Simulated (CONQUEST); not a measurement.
Runs of CONQUEST 1.3 on TlI. The structure is cubic, space group Pm-3m (No. 221). The conventional cell has a = 4.198 Å, b = 4.198 Å, c = 4.198 Å, α = 90.00°, β = 90.00°, γ = 90.00°. Tl (site symmetry m-3m) is surrounded by 8 I at 3.64 Å. I (site symmetry m-3m) is surrounded by 8 Tl at 3.64 Å. 

```tsv
task	level	potentials or basis	cell	k mesh	smearing	solver	ensemble	temperature	max steps of the ions	SCF tolerance	other keys	mesh quality	gap on the mesh (eV)	pressure (GPa)
density of states	LDA	PseudoDojo NC LDA, SZP, grid cutoff 100 Ha	volume scaled by 1.04	5 × 5 × 5	fermi-dirac 0.027 eV	diagonalisation	-	-	-	1e-06	-	not flagged	2.10	-
relaxation of cell and atoms	PBEint	PseudoDojo NC PBEsol, DZP, grid cutoff 80 Ha	relaxed from: atoms moved at random, drawn with an rms of 0.15 Å	4 × 4 × 4	fermi-dirac 0.1 eV	diagonalisation	-	-	25	1e-06	-	not flagged	1.61	0.0
density of states	PBEsol	PseudoDojo NC PBEsol, SZ, grid cutoff 100 Ha	as given	4 × 4 × 4	fermi-dirac 0.05 eV	diagonalisation	-	-	-	1e-06	General.NeutralAtom = F; General.PartitionMethod = Hilbert	not flagged	1.64	-
single point	LDA-PZ	PseudoDojo NC LDA, SZ, grid cutoff 80 Ha	as given	5 × 5 × 5	fermi-dirac 0.1 eV	diagonalisation	-	-	-	1e-06	-	not flagged	(a)	-1.0
```

Alike in all rows: no spin polarisation.

Fill in the values left out.

(a) 2.16.

Caveats: spin-orbit coupling is left out, which as a rule narrows the gap of such compounds by several tenths of an eV; the basis of atomic orbitals isn't converged, which shifts pressures, moduli and gaps; the atomic basis is small (some runs); an odd mesh through Γ misses points on the zone boundary, where band edges often lie (some runs); the potentials were made for another functional, which shifts forces and pressure (some runs); only the three edges of the box relax, its angles stay right (some runs).

A k mesh can miss the band edges, and the runs leave out spin-orbit coupling on I, Tl.

Runs at the PBE level aren't shown here.

Timing: 4 timed runs behind this took 7.2 s to 3.4 min of wall time each, on one thread of Intel Xeon Platinum 8259CL (Skylake/Cascade Lake). For example: LDA-PZ single point, 9.9 s; PBEint cell relaxation, 3.4 min. Launch command of the longest: `Conquest`. This isn't a like-for-like benchmark. The hosts were shared with other jobs, which can slow a run.
